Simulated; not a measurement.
A failed SCF run of MgCr$_{2}$O$_{4}$

We look at MgCr$_{2}$O$_{4}$: a measured crystal structure (space group Fd-3m), with 14 atoms per cell. Source: COD entry 9007311; the sample's temperature and pressure aren't taken into account, and it need not be the stable phase.

Method: development build ahead of 0.2.0, DFT, PBE, PAW, plane waves, scalar-relativistic.

```yaml
crystal:
  lattice:
    - [0.0, 4.1664, 4.1664]
    - [4.1664, 0.0, 4.1664]
    - [4.1664, 4.1664, 0.0]
  atoms:
    - { symbol: Mg, position: [0.75, 0.75, 0.75] }
    - { symbol: Mg, position: [0.5, 0.5, 0.5] }
    - { symbol: Cr, position: [0.125, 0.125, 0.125], spin: 3.0 }
    - { symbol: Cr, position: [0.625, 0.125, 0.125], spin: 3.0 }
    - { symbol: Cr, position: [0.125, 0.125, 0.625], spin: 3.0 }
    - { symbol: Cr, position: [0.125, 0.625, 0.125], spin: 3.0 }
    - { symbol: O, position: [0.88621, 0.88621, 0.88621] }
    - { symbol: O, position: [0.90863, 0.36379, 0.36379] }
    - { symbol: O, position: [0.88621, 0.88621, 0.34137] }
    - { symbol: O, position: [0.36379, 0.90863, 0.36379] }
    - { symbol: O, position: [0.34137, 0.88621, 0.88621] }
    - { symbol: O, position: [0.36379, 0.36379, 0.36379] }
    - { symbol: O, position: [0.88621, 0.34137, 0.88621] }
    - { symbol: O, position: [0.36379, 0.36379, 0.90863] }
magnetization:
  spin_polarized: true
hamiltonian:
  xc: pbe
  pseudopotentials: { kind: paw }
basis:
  ecutwfc: 420
kpoints:
  mp_grid: { grid: [3, 3, 3] }
scf:
  occupations: { method: fermi_dirac, width: 0.05 }
  lower_state_search: "off"
  max_iter: 5
output:
  forces: true
  stress: true
```

The starting density is a sum of atomic densities.

A semilocal functional without U tends to delocalise d and f electrons, and can give a metal where the real compound is an insulator. Gaps of semilocal functionals run low against measured ones. Only one magnetic start was run, with no search, so the state need not be the lowest.

Launched as:
```sh
dft run input.yaml --threads 2 --pin off --max-ram 5120MiB --backend cpu --events-out ev --progress --plain --runs-dir out
```

It took 2.6 s on 2 threads of Arm Neoverse V1 (shared host), peak memory 0.45 GiB.

```
iteration  Harris–Foulkes energy + 21908 (eV)  largest residual (eV)  M (μB)  absolute moment (μB)
        1                              0.6059               4.01e+00   11.98                 12.29
        2                             -0.0514               1.91e+00   12.00                 12.28
        3                             -0.4922               1.13e+00   12.00                 12.25
        4                             -1.0718               8.52e-02   12.00                 12.15
        5                             -1.0909               5.67e-02   12.00                 12.14
```

The run ends with: did not converge after 5 iterations: dr2 = 5.67e-2 (threshold 1.00e-7), under the density mixer `msr1`, which `scf.mixing.algorithm: auto` chose by the deck's other keys (type `scf.mixing.algorithm: msr1` to keep it) [...]

Task: Diagnose the failure and say what to change.

Result: The run is cut off after 5 iterations, too early to settle (residual 4.0e+00 eV at the start, 5.7e-02 eV at the end). The setting at fault is “iteration limit 5”: with the default settings (MSR1 mixing, preconditioner Resta) the same cell converges in 11 iterations, ferromagnetic, site moments Cr3 2.42, Cr4 2.42, Cr5 2.42, Cr6 2.42 μB, total 12.00 μB per cell, a gap of 1.01 eV on the k-mesh. The iteration limit is simply too low. Changes that cure it: iteration limit raised to 200 (11 iterations).
